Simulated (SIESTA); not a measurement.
Crystal: Si.

```
Si
1.0
     3.83132    0.00000    0.00000
    -1.91566    3.31802    0.00000
     0.00000    0.00000    6.33262
Si
4
Direct
  0.66667 0.33333 0.93699
  0.33333 0.66667 0.43699
  0.66667 0.33333 0.56301
  0.33333 0.66667 0.06301
```

This isn't the form of Si at room conditions, which is diamond.

Base run:

- Program: SIESTA 5.4.2
- Functional: PBE
- Potentials or basis: PseudoDojo 0.4 standard (PBE files)
- Basis: DZP (energy shift 0.003 Ry)
- Grid cutoff: 500 Ry
- Energy shift: 0.003 Ry
- k mesh: 8 × 8 × 4
- Occupations: fermi-dirac, width 0.05 eV
- Spin: no spin polarisation

Its results: band gap on the k mesh 0.45 eV, indirect (least direct gap 1.04 eV); pressure 2.7 GPa.

Q: After a change of settings the same cell gave: band gap on the k mesh 0.50 eV, indirect (least direct gap 1.05 eV); pressure 2.6 GPa. Which change was it?
A. basis from DZP (energy shift 0.003 Ry) to SZP (energy shift 0.003 Ry)
B. basis from DZP (energy shift 0.003 Ry) to TZDP (energy shift 0.003 Ry)
C. basis from DZP (energy shift 0.003 Ry) to DZ (energy shift 0.003 Ry)
D. basis from DZP (energy shift 0.003 Ry) to SZ (energy shift 0.003 Ry)

A: B.

Caveats: the basis of atomic orbitals isn't converged, which shifts pressures, moduli and gaps.

Timing: 7 timed runs behind this (PBE single point; inputs of 4 atoms) needed 6.4 s to 1.7 min of wall time each (median 41 s), on one thread of Arm Neoverse V2. Launch command of the longest: `siesta Si.fdf > Si.out 2>&1`. The hosts were shared with other jobs.
